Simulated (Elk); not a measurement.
## Find the missing element

Cell vectors (Å):

```
0.0000 3.2333 3.2333
3.2333 0.0000 3.2333
3.2333 3.2333 0.0000
```

```json
{"atom": "X", "a": "0.5000", "b": "0.5000", "c": "0.5000"}
{"atom": "X", "a": "0.7500", "b": "0.7500", "c": "0.7500"}
```

These are results of PBEsol, all-electron APW+lo in Elk 11.2.3 with local patches, scalar-relativistic, not measurements. k mesh 8×8×8, Fermi-Dirac smearing of 0.027 eV, RKmax 7.5, momentum cutoff 8 bohr⁻¹.

Directional Compton profiles J(p) of the electrons in bands (cores left out) of a crystal in the impulse approximation, Kohn-Sham momentum density, no correlation correction, a cell; Cartesian axes as in the cell vectors.

- Directions: 100, 110, 111

| momentum (bohr⁻¹) | profile first (bohr) |
| --- | --- |
| 0 | 12.53 |
| 0.25 | 12.19 |
| 0.5 | 10.24 |
| 0.75 | 7.749 |
| 1 | 6.413 |
| 1.25 | 5.822 |
| 1.5 | 5.212 |
| 1.75 | 4.502 |
| 2 | 3.748 |
| 2.25 | 3.021 |
| 2.5 | 2.366 |
| 2.75 | 1.808 |
| 3 | 1.351 |
| 3.25 | 1 |
| 3.5 | 0.729 |
| 3.75 | 0.523 |
| 4 | 0.373 |

Q: All X atoms are one element. Which one was computed?

A: Sn; the crystal is Sn (Fd-3m, a database entry that needn't be its stable phase).

Caveats: this read-out of Elk was held against a second program or published values on a few crystals only; momentum cutoff trims the tails of tight shells; anisotropy of a metal carries mesh noise.

The Elk run behind this (2 atoms in its input, one SCF iteration) needed 2.1 min of wall time on one thread of Arm Neoverse V1. Command: `OMP_NUM_THREADS=1 elk`. The host was shared, so the time is rough.
